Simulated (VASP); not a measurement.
The system is NbRu.

```
Nb Ru
1.0
     3.18400    0.00000    0.00000
     0.00000    3.18400    0.00000
     0.00000    0.00000    3.18400
Nb Ru
1 1
Direct
  0.00000 0.00000 0.00000
  0.50000 0.50000 0.50000
```

Base run:

```yaml
Program: VASP 6.6.1
Functional: PBE
Potentials_or_basis: VASP PAW PBE potentials, release 64 (Nb_sv, Ru_pv)
Cutoff: 520 eV
k_mesh: 10 × 10 × 10
Occupations: fermi-dirac, width 0.05 eV
Spin: no spin polarisation
```

Its results: pressure -2.4 GPa.

Task: The run is repeated on the same cell with these changes: spin from no spin polarisation to non-collinear spin, zero start, spin-orbit coupling; further incar settings from ALGO = Normal; EDIFF = 1e-06; NBANDS = 20 to ALGO = Fast; EDIFF = 1e-08; NBANDS = 39. What comes out?

Result: Pressure -1.6 GPa; net moment 0.00 μB per cell.

Run times: of two timed runs behind this (inputs of 2 atoms), the shorter took 11 s of wall time and the longer 4.4 min, on one MPI rank of Intel Xeon 6975P-C (Granite Rapids). For example: PBE single point, 11 s. The hosts were shared, so the times are rough.
